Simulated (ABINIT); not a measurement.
# ZnS (F-43m) in ABINIT: a series of runs, part 2 of 2

ABINIT 10.8.3 (patched build). The steps go on from the part before.

### 3 Band structure, TB-mBJ

File run.abi:

```
# Datasets: ground state, then fixed potential
ndtset 2

# Pseudopotentials
pp_dirpath "./"
pseudos "Zn.LDA_PW-JTH.xml, S.LDA_PW-JTH.xml"

# Structure
acell 3.8212050455 3.8212050455 3.8212050455 Angstrom
rprim
     0.0000000000     0.7071067812     0.7071067812
     0.7071067812     0.0000000000     0.7071067812
     0.7071067812     0.7071067812     0.0000000000
ntypat 2
znucl 30 16
natom 2
typat 1 2
xcart
     7.6590599831     7.6590599831     7.6590599831
     0.0000000000     0.0000000000     0.0000000000

# Plane-wave basis
ecut 26.0
pawecutdg 48.0

# Exchange and correlation
ixc -208012
usekden 1
pawxcdev 0

# Bands and occupations
occopt 3
tsmear 0.00183747

# SCF cycle
nstep 100
diemix 0.3
optforces 0
optstress 0

# Output
iomode 3
prtwf 0
prteig 0
prtebands 0
enunit 1
prtden1 1
prtkden1 1

# Dataset 1
kptopt1 1
ngkpt1 9 9 9
nshiftk1 1
shiftk1 0.0 0.0 0.0
nband1 13
tolvrs1 1.0e-7

# Dataset 2: bands along G-X-W-K-G-L-U-W-L-K
iscf2 -2
getden2 1
getkden2 1
nband2 19
nbdbuf2 4
tolwfr2 1.0e-11
kptopt2 -9
ndivsm2 8
prteig2 1
prtvol2 -3
kptbounds2
     0.0000000000     0.0000000000     0.0000000000
     0.5000000000     0.0000000000     0.5000000000
     0.5000000000     0.2500000000     0.7500000000
     0.3750000000     0.3750000000     0.7500000000
     0.0000000000     0.0000000000     0.0000000000
     0.5000000000     0.5000000000     0.5000000000
     0.6250000000     0.2500000000     0.6250000000
     0.5000000000     0.2500000000     0.7500000000
     0.5000000000     0.5000000000     0.5000000000
     0.3750000000     0.3750000000     0.7500000000
```

Potentials or basis: JTH PAW LDA v2.0.

Command:

```console
> abinit run.abi > log 2>&1
```

run.abo:

```text
.Version 10.8.3 of ABINIT
 DATASET    1 : space group F-4 3 m (#216); Bravais cF (face-center cubic)
================================================================================
 Values of the parameters that define the memory need for DATASET  1.
     intxc =       0    ionmov =       0      iscf =       7    lmnmax =      18
     lnmax =       6     mgfft =      36  mpssoang =       3    mqgrid =    3001
     natom =       2  nloc_mem =       2    nspden =       1   nspinor =       1
    nsppol =       1      nsym =      24    n1xccc =       1    ntypat =       2
    occopt =       3   xclevel =       2
       mpw =        1707          nfft =       46656          nkpt =          35
 PAW method is used; the additional fine FFT grid is defined by:
   mgfftf=        48    nfftf =    110592
================================================================================
================================================================================

 DATASET    2 : space group F-4 3 m (#216); Bravais cF (face-center cubic)
================================================================================
 Values of the parameters that define the memory need for DATASET  2.
     intxc =       0    ionmov =       0      iscf =      -2    lmnmax =      18
     lnmax =       6     mgfft =      36  mpssoang =       3    mqgrid =    3001
     natom =       2  nloc_mem =       2    nspden =       1   nspinor =       1
    nsppol =       1      nsym =      24    n1xccc =       1    ntypat =       2
    occopt =       3   xclevel =       2
       mpw =        1709          nfft =       46656          nkpt =         139
 PAW method is used; the additional fine FFT grid is defined by:
   mgfftf=        48    nfftf =    110592
[... 2024 lines left out ...]
  23.26827   23.68924   24.75126
 kpt# 137, nband= 19, wtk=  1.00000, kpt=  0.3929  0.3929  0.7143 (reduced coord)
  -6.32991   -0.13331   -0.00864    0.21773    0.35481    0.60874    1.50970    2.92226
   4.16047   10.93965   12.86415   15.40036   15.68344   17.69307   18.10678   22.09270
  23.47627   23.60613   24.93571
 kpt# 138, nband= 19, wtk=  1.00000, kpt=  0.3839  0.3839  0.7321 (reduced coord)
  -6.31434   -0.13487    0.00323    0.20473    0.35836    0.62286    1.53275    2.87439
   4.09459   10.85922   12.70936   15.62290   15.93422   17.64571   18.15431   22.13057
  23.43809   23.58692   25.23574
 kpt# 139, nband= 19, wtk=  1.00000, kpt=  0.3750  0.3750  0.7500 (reduced coord)
  -6.30464   -0.13729    0.01254    0.18976    0.36258    0.62886    1.54301    2.88225
   4.03807   10.78924   12.52613   15.80230   16.13677   17.70380   18.26533   21.99600
  23.19860   23.70078   25.47516

== END DATASET(S) ==============================================================
================================================================================

 -outvars: echo values of variables after computation  --------
            acell      7.2210310069E+00  7.2210310069E+00  7.2210310069E+00 Bohr
           etotal1    -5.8925724186E+01
            fcart1     9.9999999999E+99  9.9999999999E+99  9.9999999999E+99
                       9.9999999999E+99  9.9999999999E+99  9.9999999999E+99
            rprim      0.0000000000E+00  7.0710678120E-01  7.0710678120E-01
                       7.0710678120E-01  0.0000000000E+00  7.0710678120E-01
                       7.0710678120E-01  7.0710678120E-01  0.0000000000E+00
           strten1     9.9999999999E+99  9.9999999999E+99  9.9999999999E+99
                       9.9999999999E+99  9.9999999999E+99  9.9999999999E+99
           xangst      4.0529999972E+00  4.0529999972E+00  4.0529999972E+00
                      -2.7970226797E-09 -2.7970224547E-09 -2.7970226797E-09
             xred      7.4999999948E-01  7.4999999948E-01  7.4999999948E-01
                      -5.1758372588E-10 -5.1758380915E-10 -5.1758372588E-10
 Calculation completed.
```

What came out:

```yaml
Band_gap_on_the_k_mesh: 3.60 eV, direct
Band_gap_along_the_path: 3.60 eV, direct
Valence_electrons_inside_the_program's_atomic_spheres: Zn 10.69; S 3.69
```

Levels at the corners of the path, in eV from the valence-band top:
```
point  band 6  band 7  band 8  band 9  band 10  band 11  band 12  band 13
    Γ   -5.38    0.00    0.00    0.00     3.60     7.15     7.15     7.15
    X   -5.18   -4.09   -2.06   -2.06     4.38     5.00    12.18    13.06
    W   -5.03   -4.13   -2.49   -2.47     6.46     6.97     8.81     8.84
    K   -5.08   -4.16   -2.82   -1.67     5.08     6.82    10.10    10.43
    Γ   -5.38    0.00    0.00    0.00     3.60     7.15     7.15     7.15
    L   -5.21   -4.85   -0.80   -0.80     4.50     7.58     7.58    10.13
    U   -5.08   -4.16   -2.82   -1.67     5.08     6.82    10.10    10.43
    W   -5.03   -4.13   -2.49   -2.47     6.46     6.97     8.81     8.84
    L   -5.21   -4.85   -0.80   -0.80     4.50     7.58     7.58    10.13
    K   -5.08   -4.16   -2.82   -1.67     5.08     6.82    10.10    10.43
```

Caveat: the constant c of TB-mBJ comes from the pseudo density here, which moves gaps by up to 0.3 eV between sets of potentials; the PAW data sets were made with another functional, which shifts forces and pressure a little.

### 4 Equation of state, LDA

File run.abi:

```
# Datasets: one volume each
ndtset 7
getwfk -1
scalecart1 3*0.9795861087
scalecart2 3*0.9864848297
scalecart3 3*0.9932883884
scalecart4 3*1.0000000000
scalecart5 3*1.0066227096
scalecart6 3*1.0131594038
scalecart7 3*1.0196128224

# Pseudopotentials
pp_dirpath "./"
pseudos "Zn.LDA_PW-JTH.xml, S.LDA_PW-JTH.xml"

# Structure
acell 3.8212050455 3.8212050455 3.8212050455 Angstrom
rprim
     0.0000000000     0.7071067812     0.7071067812
     0.7071067812     0.0000000000     0.7071067812
     0.7071067812     0.7071067812     0.0000000000
ntypat 2
znucl 30 16
natom 2
typat 1 2
xred
     0.7500000000     0.7500000000     0.7500000000
     0.0000000000     0.0000000000     0.0000000000

# Plane-wave basis
ecut 22.0
pawecutdg 44.0

# k points
kptopt 1
ngkpt 9 9 9
nshiftk 1
shiftk 0.0 0.0 0.0

# Exchange and correlation
ixc 7

# Bands and occupations
nband 13
occopt 3
tsmear 0.00183747

# SCF cycle
nstep 100
tolvrs 1.0e-9

# Output
iomode 3
prtwf 1
prtden 0
prteig 0
prtebands 0
enunit 1
```

Command:

```console
> abinit run.abi > log 2>&1
```

The run converged. Its results:

```
Equilibrium volume : 18.56 Å³/atom (rough: see the caveat)
Bulk modulus       : 87 GPa (rough)
```

Energy against volume, from the lowest point:
| volume (Å³/atom) | energy (meV/atom) |
| --- | --- |
| 18.543 | 0.00 |
| 18.938 | 1.99 |
| 19.332 | 8.04 |
| 19.727 | 17.74 |
| 20.121 | 30.68 |
| 20.516 | 46.51 |
| 20.910 | 64.90 |

Caveat: pressures at fixed basis lie under the slope of the energies; the minimum lies near or beyond the end of the volumes run.

### 5 Equation of state, r2SCAN

run.abi, as its differences from that of step 4:

```diff
@@ -13,3 +13,3 @@
 pp_dirpath "./"
-pseudos "Zn.LDA_PW-JTH.xml, S.LDA_PW-JTH.xml"
+pseudos "Zn.GGA_PBE-JTH.xml, S.GGA_PBE-JTH.xml"
 
@@ -30,4 +30,4 @@
 # Plane-wave basis
-ecut 22.0
-pawecutdg 44.0
+ecut 26.0
+pawecutdg 48.0
 
@@ -40,3 +40,5 @@
 # Exchange and correlation
-ixc 7
+ixc -497498
+usekden 1
+pawxcdev 0
 
@@ -49,3 +51,3 @@
 nstep 100
-tolvrs 1.0e-9
+tolvrs 1.0e-7
```

Potentials or basis: JTH PAW PBE v2.0.

Command:

```console
> abinit run.abi > log 2>&1
```

The run converged. Its results:

- Equilibrium volume: 19.59 Å³/atom
- Bulk modulus: 79 GPa
- Pressure derivative of the bulk modulus: 4.3

Energy against volume, from the lowest point:
| volume (Å³/atom) | energy (meV/atom) |
| --- | --- |
| 18.543 | 14.86 |
| 18.938 | 5.38 |
| 19.332 | 0.57 |
| 19.727 | 0.00 |
| 20.121 | 3.17 |
| 20.516 | 9.75 |
| 20.910 | 19.41 |

Caveat: pressures at fixed basis lie under the slope of the energies; the PAW data sets were made with another functional, which shifts forces and pressure a little.

### 6 Overview

| task | level | potentials or basis | cutoff (eV) | fine-grid cutoff | gap on the mesh (eV) |
| --- | --- | --- | --- | --- | --- |
| band structure | r2SCAN | JTH PAW PBE v2.0 | 707 | 1306.15 eV | 2.64 |
| band structure | TB-mBJ | JTH PAW LDA v2.0 | 707 | 1306.15 eV | 3.60 |
| equation of state | LDA | JTH PAW LDA v2.0 | 599 | 1197.3 eV | - |
| equation of state | r2SCAN | JTH PAW PBE v2.0 | 707 | 1306.15 eV | - |

Alike in all rows: no spin polarisation; cell as given; k mesh 9 × 9 × 9; smearing fermi-dirac 0.05 eV.

Caveats: the PAW data sets were made with another functional, which shifts forces and pressure a little (some runs); pressures at fixed basis lie under the slope of the energies (some runs); the constant c of TB-mBJ comes from the pseudo density here, which moves gaps by up to 0.3 eV between sets of potentials (some runs); the minimum lies near or beyond the end of the volumes run (some runs).

Total energies depend on the potentials used, so only differences within one code and one set of settings carry meaning.

### 7 Comparison with measurements

Step 2. Measured gap of ZnS: 3.85 eV (direct; 19 K; quoted in “Electronic, vibrational, and thermodynamic properties of ZnS (zincblende and rocksalt structure)”, 2009, arxiv:0911.5022). This calculation gives 2.64 eV (-1.21 eV). The value is that of r2SCAN, without temperature or zero-point motion.

Step 3. Measured gap of ZnS: 3.85 eV (direct; 19 K; quoted in “Electronic, vibrational, and thermodynamic properties of ZnS (zincblende and rocksalt structure)”, 2009, arxiv:0911.5022). This calculation gives 3.60 eV (-0.25 eV). The value is that of TB-mBJ, without temperature or zero-point motion.

Step 5. Against the measured bulk modulus of ZnS, 76.9 GPa (quoted in “Electronic, vibrational, and thermodynamic properties of ZnS (zincblende and rocksalt structure)”, 2009, arxiv:0911.5022), the calculated 79 GPa is off by +2.8 %. The fit is for a static lattice scaled at fixed shape and fixed fractional positions.
